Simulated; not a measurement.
CrSiTe3:

```
CELL_PARAMETERS angstrom
3.41526 1.97180 7.25768
-3.41526 1.97180 7.25768
0.00000 -3.94360 7.25768
ATOMIC_POSITIONS crystal
Te 0.43975 0.07765 0.72118
Te 0.07765 0.72118 0.43975
Te 0.72118 0.43975 0.07765
Te 0.27882 0.56025 0.92235
Te 0.92235 0.27882 0.56025
Te 0.56025 0.92235 0.27882
Cr 0.66619 0.66619 0.66619
Cr 0.33381 0.33381 0.33381
Si 0.05220 0.05220 0.05220
Si 0.94780 0.94780 0.94780
```

The cell is a database's computed one.

Base run:

```yaml
Program: an electronic-structure code
Functional: PBEsol
Potentials_or_basis: built-in PAW
Cutoff: "420 eV (not typed: the program's choice for these potentials)"
k_mesh: 4 × 4 × 4
Occupations: fermi-dirac, width 0.05 eV
Spin: collinear spin, ferromagnetic start
Starting_moments: "[0.0, 0.0, 0.0, 0.0, 0.0, 0.0, 3.0, 3.0, 0.0, 0.0] μB"
Fixed_moment: 6 μB
```

Its results: pressure -2.0 GPa; site moments Te -0.07; Cr +3.07; Si +0.02 μB; largest force 0.334 eV/Å.

Task: The run is repeated on the same cell with these changes: fixed moment from 6 μB to 1.5 μB; moments at the start from [0.0, 0.0, 0.0, 0.0, 0.0, 0.0, 3.0, 3.0, to [0.0, 0.0, 0.0, 0.0, 0.0, 0.0, 0.75, 0.7. What comes out?

Result: Pressure -4.2 GPa; site moments Te -0.04; Cr +0.98; Si -0.01 μB; largest force 0.578 eV/Å.

Caveats: the total moment is fixed, so each spin has its own Fermi level; only a ferromagnetic start was run, and an antiferromagnetic order may lie lower in energy; the PAW data sets come from PBE, with cores solved anew for the run's functional, which leaves a small shift of forces and pressure; the thresholds are loose for stress.

Run times: of two timed runs behind this (PBEsol single point; inputs of 10 atoms), the shorter needed 16 s of wall time and the longer 22 s, on 4 threads of Arm Neoverse V1. Launch command: `dft run input.yaml --threads 4 --pin off --max-ram 11264MiB --backend cpu --events-out ev --progress --plain --runs-dir out`. The hosts were shared with other jobs. The program was a development build.
